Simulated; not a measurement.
# ScCuO2: input and output

input.yaml

```yaml
crystal:
  lattice:
    - [1.59840436, 2.76851406, 0.0]
    - [-1.59840436, 2.76851406, 11.33236053]
    - [3.19680873, 0.0, 11.33236053]
  atoms:
    - { symbol: Cu, position: [0.375, 0.2917, 0.9583] }
    - { symbol: Cu, position: [0.875, 0.7917, 0.4583] }
    - { symbol: Cu, position: [0.12495, 0.20835, 0.54165] }
    - { symbol: Cu, position: [0.62495, 0.70835, 0.04165] }
    - { symbol: Sc, position: [0.0, 0.0, 0.0] }
    - { symbol: Sc, position: [0.5, 0.5, 0.5] }
    - { symbol: Sc, position: [0.25, 0.75, 0.75] }
    - { symbol: Sc, position: [0.75, 0.25, 0.25] }
    - { symbol: O, position: [0.45525, 0.21145, 0.87805] }
    - { symbol: O, position: [0.95525, 0.71145, 0.37805] }
    - { symbol: O, position: [0.2052, 0.1281, 0.4614] }
    - { symbol: O, position: [0.7052, 0.6281, 0.9614] }
    - { symbol: O, position: [0.29475, 0.37195, 0.03855] }
    - { symbol: O, position: [0.79475, 0.87195, 0.53855] }
    - { symbol: O, position: [0.0448, 0.2886, 0.6219] }
    - { symbol: O, position: [0.5448, 0.7886, 0.1219] }
  symmetry: { tolerance: 0.0003 }
kpoints:
  mp_grid: { grid: [6, 6, 6], shift: [0, 0, 0] }
magnetization:
  spin_polarized: false
scf:
  occupations: { method: fermi_dirac }
  lower_state_search: "off"
  max_iter: 200
hamiltonian:
  pseudopotentials: { kind: paw }
  xc: pbe
  hubbard:
    projectors: all-electron-ortho-atomic
    sites: [{ species: Cu, l: d, u_eff: 4.22 }]
basis:
  ecutwfc: 420
  fft_grid_basis: typed
output:
  forces: true
  stress: true
  eigenvalues: true
  bader: true
  populations: true
  elf: true
  write_potential: true
  volumetric_format: npy
  dos:
    e_range: [-12, 8]
    de: 0.05
    projected: { site_lists: { Cu: [Cu], O: [O], Sc: [Sc] } }
checkpoint:
  read: saved_state
```

The saved state is an earlier solution for the same cell, perhaps on another mesh. 

Output (shortened):

```
SCF iter   1: F=—  Δρ=7.22e-3  dr2=7.43e-3
SCF iter   2: F=—  Δρ=3.93e-3  dr2=2.76e-3
SCF iter   3: F=—  Δρ=1.83e-3  dr2=1.19e-3
SCF iter   4: F=—  Δρ=2.21e-4  dr2=5.77e-5
SCF iter   5: F=—  Δρ=7.20e-5  dr2=1.07e-5
SCF iter   6: F=—  Δρ=3.11e-5  dr2=2.78e-6
SCF iter   7: F=—  Δρ=6.32e-6  dr2=1.20e-7
SCF iter   8: F=-39599.0910 eV  Δρ=6.02e-6  dr2=5.39e-8
Free energy (F): -39599.0910 eV
Harris-Foulkes:  -39599.0910 eV  (|F-HF|=2.81e-8)
Internal energy: -39599.0910 eV  (E = F + TS)
E sigma→0 (E₀):  -39599.0910 eV
Entropy (-TS):    0.0000 eV (-0.000 meV/atom)
Fermi energy:    10.6032 eV
--- Forces (eV/Å), atoms counted from 1 ---
  atom   1  Cu     0.0000     0.0000     0.0000
  atom   2  Cu     0.0000     0.0000     0.0000
  atom   3  Cu     0.0000     0.0000     0.0000
  atom   4  Cu     0.0000     0.0000     0.0000
  atom   5  Sc     0.0000     0.0000     0.0000
  atom   6  Sc     0.0000     0.0000     0.0000
  atom   7  Sc     0.0000     0.0000     0.0000
  atom   8  Sc     0.0000     0.0000     0.0000
  atom   9  O      0.0003    -0.0002    -0.3521
  atom  10  O      0.0003    -0.0002    -0.3521
  atom  11  O     -0.0003     0.0002    -0.3521
  atom  12  O     -0.0003     0.0002    -0.3521
  atom  13  O      0.0003    -0.0002     0.3521
  atom  14  O      0.0003    -0.0002     0.3521
  atom  15  O     -0.0003     0.0002     0.3521
  atom  16  O     -0.0003     0.0002     0.3521
--- Stress (GPa, compression-positive) ---
        4.8350       0.0003       0.0000
        0.0003       4.8354       0.0000
        0.0000       0.0000      10.4291
  P = ⅓ Tr σ = 6.6999 GPa (66.999 kbar)
--- Bader charges: 16 sites ---
  site symbol  charge [e]  shift [e]
     0     Cu      0.5307     0.0057
     1     Cu      0.5307     0.0057
     2     Cu      0.5307     0.0057
     3     Cu      0.5307     0.0057
     4     Sc      2.0267     0.0009
     5     Sc      2.0267     0.0009
     6     Sc      2.0267     0.0009
     7     Sc      2.0267     0.0009
     8      O     -1.2787     0.0033
     9      O     -1.2787     0.0033
    10      O     -1.2787     0.0033
    11      O     -1.2787     0.0033
    12      O     -1.2787     0.0033
    13      O     -1.2787     0.0033
    14      O     -1.2787     0.0033
    15      O     -1.2787     0.0033
```

Origin: a database entry at a rescaled volume.

The run behind this (16 atoms in its input) took 3.6 min on one thread (processor not recorded). The program was a development build.
